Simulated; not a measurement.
**TeRh, one cell by several methods**

```
Te Rh
1.0
     4.00326    0.00000    0.00000
    -2.00163    3.46692    0.00000
     0.00000    0.00000    5.67880
Te Rh
2 2
Direct
  0.33333 0.66667 0.25000
  0.66667 0.33333 0.75000
  0.00000 0.00000 0.00000
  0.00000 0.00000 0.50000
```

Atoms are numbered in the order listed.

The cell is COD entry 9008916, as deposited and not checked against the literature; nothing was relaxed. The listed cell was then made from it by scaling, straining or moving an atom.

Spin–orbit coupling is left out, though it moves levels of the heavy atoms by tenths of an eV or more.

Levels of theory: DFT, PBEsol, PAW with the program's default frozen-core files, scalar-relativistic; DFT, PBEsol, all-electron PAW with datasets made for the crystal, scalar-relativistic; DFT, PBEsol, all-electron LAPW, scalar-relativistic.

For PAW: a Γ-centred 10×10×6 k mesh, Fermi–Dirac smearing of 0.05 eV, cutoff 420 eV, no spin polarisation; the PAW files were made with PBE, and the program remakes their frozen cores for this functional. The crystal-made all-electron datasets (AE datasets) take a cutoff of 280 eV at this cell. LAPW targets a basis error of 1 meV/atom. The runs share mesh, smearing and spin set-up. Plane-wave (PAW) pressures include the program's estimate of the Pulay term.

Stress and pressure are positive in compression.

The change that made this cell: volume scaled by 1.01.

Spin–orbit coupling is left out, which moves gradients at and beside heavy atoms by some per cent and at worst by a factor of two.

In a metal, gradients converge slowly with the k mesh: the values move by tens of per cent from one mesh to another, at times in sign, so only the comparison on one mesh counts.

| quantity | PAW | AE datasets | LAPW |
| --- | --- | --- | --- |
| pressure (GPa) | -1.62 | -1.61 | -1.61 |
| stress xx (GPa) | -0.87 | -0.86 | -0.86 |
| stress zz (GPa) | -3.10 | -3.09 | -3.09 |
| largest principal field gradient Vzz at Te1 (10²¹ V/m²) | 3.51 | 3.66 | – |
| largest principal field gradient Vzz at Rh3 (10²¹ V/m²) | 1.25 | 1.24 | – |

PAW's pressure differs from the LAPW value by about 0.01 GPa or less.

Time and hardware: 3 timed runs behind this (inputs of 4 atoms) took 4.2 to 23 s of wall time each, on one thread of AMD EPYC 9R45 (Zen 5). Launch command: `dft run input.yaml --threads 1 --pin off --max-ram 4096MiB --backend cpu --events-out ev --progress --plain --runs-dir out`. The hosts were shared, so the times are rough. The program was a development build.
